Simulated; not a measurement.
Runs of the program on Sr2HN. The structure is trigonal, space group R-3m (No. 166). Conventional cell: a = 3.813 Å, b = 3.813 Å, c = 18.907 Å, α = 90.00°, β = 90.00°, γ = 120.00°. Around Sr (site symmetry 3m) lie 3 N at 2.59 Å and 3 H at 2.84 Å. N (site symmetry -3m) is surrounded by 6 Sr at 2.59 Å. Around H (site symmetry -3m) lie 6 Sr at 2.84 Å. The cell comes from a database or a generator and needn't be the stable form of this composition.

| share of exact exchange | gap on the mesh (eV) | pressure (GPa) | largest force (eV/Å) |
| --- | --- | --- | --- |
| 0.2 | 2.53 | (d) | (a) |
| 0.3 | 2.90 | -0.8 | 0.23 |
| 0.1 | 2.17 | (c) | 0.07 |
| 0.4 | 3.29 | -1.2 | (b) |
| 0.05 | 1.99 | 0.2 | 0.03 |

Alike in all rows: task single point; level HSE06 form with a typed share of exact exchange; potentials or basis built-in PAW; no spin polarisation; cell as given; k mesh 4 × 4 × 4; cutoff (eV) 420; smearing fermi-dirac 0.05 eV; the mesh is coarse, so values aren't converged.

Task: Fill in the values left out.

Result: (a) 0.15; (b) 0.31; (c) 0.0; (d) -0.4.

Caveats: all runs use coarse meshes; the PAW data sets come from PBE, with cores solved anew for the run's functional, which leaves a small shift of forces and pressure; the thresholds are loose for stress.

A k mesh can miss the band edges, and the runs leave out spin-orbit coupling on Sr.

Time and hardware: 5 timed runs behind this (inputs of 4 atoms) needed 34 to 44 s of wall time each (median 42 s), on 2 threads of Intel Xeon at 2.7 GHz. Launch command: `dft run input.yaml --threads 2 --pin off --max-ram 5632MiB --backend cpu --events-out ev --progress --plain --runs-dir out`. The hosts were shared, so the times are rough. The program was a development build.
